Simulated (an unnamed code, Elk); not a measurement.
**Bands of GaSb**

```
Ga Sb
1.0
     0.00000    3.05900    3.05900
     3.05900    0.00000    3.05900
     3.05900    3.05900    0.00000
Ga Sb
1 1
Cartesian
  0.0000 0.0000 0.0000
  4.5885 4.5885 4.5885
```

Atom numbers follow the list: Ga1, Sb2.

The cell is COD entry 9008847, as deposited and not checked against the literature; nothing was relaxed. It differs from other determinations.

Spin–orbit coupling is left out, though it moves levels of the heavy atoms by tenths of an eV or more.

Method: DFT, PBE, all-electron APW+lo, Dirac cores, scalar-relativistic bands (Elk 11.2.3 with local patches).

Numerical set-up: a Γ-centred 8×8×8 k mesh, Fermi–Dirac smearing of 0.0272 eV, R·Kmax = 8 on the mean sphere radius, lmax = 10, no spin polarisation; the unnamed code's LAPW agrees with Elk's plain run of this crystal within 0.15 eV in the gap (where the two part, Elk's levels and gaps are left out).

Points in fractions of the reciprocal vectors of this cell: Γ (0, 0, 0), X (-0.5, -0.5, 0), U (-0.375, -0.375, 0.25), K (-0.375, 0, 0.375), L (0, 0, 0.5), W (-0.5, -0.25, 0.25). The path joins them by straight lines in the order Γ–X–U–K–Γ–L–W–X; legs that retrace an earlier one aren't tabulated. Energies are in eV from the top of the valence band.

(1) Is there a gap, and where are the band edges?

(2) List the levels between -20 and 10 eV at the symmetry points.

(3) What is the character of the state at the top of the valence band on the path?

(4) What is the character of the state at the bottom of the conduction band on the path?

## Answers

(1) 0.03 eV, direct at Γ (so small a gap may close at points that the mesh and path miss).

(2) 
Γ: -14.97 (×3), -14.92 (×2), -11.48, 0.00 (×3), 0.03, 2.78 (×3), 5.85, 8.76 (×2), 9.56 (×3)
X: -15.01, -14.94 (×2), -14.93, -14.91, -9.03, -6.80, -2.57 (×2), 0.92, 1.27, 8.73 (×2)
U: -15.01, -14.95 (×2), -14.93, -14.92, -9.09, -6.62, -3.60, -2.19, 1.42, 3.89, 6.63, 6.84, 7.59, 8.97
K: -15.01, -14.95 (×2), -14.93, -14.92, -9.09, -6.62, -3.60, -2.19, 1.42, 3.89, 6.63, 6.84, 7.59, 8.97
L: -15.00, -14.96 (×2), -14.92 (×2), -9.85, -6.36, -1.15 (×2), 0.41, 3.76 (×2), 6.51, 9.41
W: -15.01, -14.95, -14.94, -14.93, -14.92, -8.98, -6.67, -3.34, -3.12, 3.69, 4.34, 4.42, 4.78, 9.98

(3) Sb p 41 %, Ga p 10 %, Ga d 3 % inside the spheres, with 45 % between them (or in higher l).

(4) Ga s 42 %, Sb s 34 % inside the spheres, with 23 % between them (or in higher l).

Wall time of the runs with 2 atoms in the input: unnamed code, 41 s on one thread of Arm Neoverse V2. The hosts were shared, and the unnamed code was a development build.
